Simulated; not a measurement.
## LaBi: equation of state with PBEsol

**What was measured.**

From “Tuning the electronic and the crystalline structure of LaBi by pressure”, 2016, arxiv:1607.03560, for a powder of LaBi: bulk modulus 52 ± 1 GPa.

The system is LaBi.

```xyz
2
Lattice="0.0000 3.2825 3.2825 3.2825 0.0000 3.2825 3.2825 3.2825 0.0000" Properties=species:S:1:pos:R:3 pbc="T T T"
Bi    3.2825    3.2825    3.2825
La    0.0000    0.0000    0.0000
```

* Program: an electronic-structure code
* Task: equation of state
* Functional: PBEsol
* Potentials or basis: PseudoDojo stringent
* Cutoff: 1497 eV
* Density cutoff: 5987 eV
* k mesh: 7 × 7 × 7
* Occupations: fermi-dirac, width 0.05 eV
* Spin: no spin polarisation

The equilibrium volume is 35.22 Å³/atom. The bulk modulus is 53 GPa and the pressure derivative of the bulk modulus is 4.3.

Energy against volume, from the lowest point:
```
volume (Å³/atom)  energy (meV/atom)
          33.246              20.04
          33.954               7.87
          34.661               1.38
          35.368               0.00
          36.076               3.22
          36.783              10.56
          37.490              21.61
```

All runs of the series together: 60 s on 2 threads of Arm Neoverse V1, on a shared host.

A measured bulk modulus of LaBi is 52 GPa (powder; “Tuning the electronic and the crystalline structure of LaBi by pressure”, 2016, arxiv:1607.03560); the calculated 53 GPa misses it by +1.8 %. The fit is for a static lattice scaled at fixed shape and fixed fractional positions.
